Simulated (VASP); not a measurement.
Runs of VASP 6.6.1 on NiS. The structure is hexagonal, space group P6_3/mmc (No. 194). The conventional cell has a = 3.425 Å, b = 3.425 Å, c = 5.340 Å, α = 90.00°, β = 90.00°, γ = 120.00°. Around Ni (site symmetry -3m) lie 6 S at 2.39 Å and 2 Ni at 2.67 Å. S (site symmetry -6m2) is surrounded by 6 Ni at 2.39 Å. 

| level | spin | U | gap on the mesh (eV) | pressure (GPa) | moment (μB) |
| --- | --- | --- | --- | --- | --- |
| LDA+U | collinear, random start | Ni d U = 4 eV | (a) | -7.7 | 0.00 |
| LDA | off | - | none | -12.6 | - |
| LDA+U | non-collinear, random start | Ni d U = 4 eV | none | -16.0 | 0.50 |
| LDA+U | collinear, ferromagnetic start | Ni d U = 4 eV | none | (b) | 1.93 |
| LDA | non-collinear, random start | - | none | -12.6 | 0.00 |

Alike in all rows: task single point; potentials or basis VASP PAW LDA potentials, release 64 (Ni, S); cell as given; k mesh 6 × 6 × 4; cutoff (eV) 520; smearing gaussian 0.05 eV.

Estimate the missing entries.

(a) 0.35; (b) -12.2.

A k mesh can miss the band edges.

A gap of «none» marks a metal or a gap under the smearing width.

Not every run made on this cell is shown here.

Wall times with 4 atoms in the input: LDA+U single point (3 runs), 60 s to 13 min each; LDA single point (2 runs), 18 s to 3.4 min each. They ran on one MPI rank of various AMD EPYC and Intel Xeon processors. The times give a sense of scale, and aren't a controlled comparison. The hosts were shared with other jobs, which can slow a run.
